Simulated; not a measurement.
Set up this calculation, as the native input.

```
Task                : band structure
Functional          : LDA
Potentials or basis : all-electron LAPW, scalar-relativistic
Cutoff              : 119 eV (chosen from the basis error)
Basis error allowed : 0.002 eV/atom
k mesh              : 6 × 6 × 6
Occupations         : fermi-dirac, width 0.05 eV
Spin                : no spin polarisation
```

K2S:

```
K S
1.0
     0.00000    3.70694    3.70694
     3.70694    0.00000    3.70694
     3.70694    3.70694    0.00000
K S
2 1
Direct
  0.25000 0.25000 0.25000
  0.75000 0.75000 0.75000
  0.00000 0.00000 0.00000
```

The cell is a database's computed one.

These files were run (other wordings do the same):

input.yaml

```yaml
crystal:
  lattice:
    - [0.0, 3.7069394613, 3.7069394613]
    - [3.7069394613, 0.0, 3.7069394613]
    - [3.7069394613, 3.7069394613, 0.0]
  atoms:
    - { symbol: K, position: [0.25, 0.25, 0.25] }
    - { symbol: K, position: [0.75, 0.75, 0.75] }
    - { symbol: S, position: [0.0, 0.0, 0.0] }
kpoints:
  mp_grid: { grid: [6, 6, 6] }
  band_path:
    path:
      - [0.0, 0.0, 0.0]
      - [0.5, 0.0, 0.5]
      - [0.5, 0.25, 0.75]
      - [0.375, 0.375, 0.75]
      - [0.0, 0.0, 0.0]
      - [0.5, 0.5, 0.5]
      - [0.625, 0.25, 0.625]
      - [0.5, 0.25, 0.75]
    npoints: 6
scf:
  occupations: { method: fermi_dirac, width: 0.05 }
hamiltonian:
  xc: lda
  pseudopotentials: { kind: all_electron, lapw: { basis_error: 0.002 } }
output:
  forces: true
  stress: true
  eigenvalues: true
```

Potentials or basis: all-electron LAPW, scalar-relativistic.

Run with:

```sh
$ dft run input.yaml --threads 2 --pin off --max-ram 8192MiB --backend cpu --events-out ev --progress --plain --runs-dir out
```

Results of the run:

```
Pressure                : -1.8 GPa
Band gap on the k mesh  : 2.10 eV, indirect (least direct gap 2.30 eV)
Band gap along the path : 2.10 eV, indirect (least direct gap 2.30 eV)
```

Wall time 5.2 s on 2 threads of AMD EPYC 7R43 64-Core Processor (Zen 3), on a shared host, peak memory 0.28 GiB.
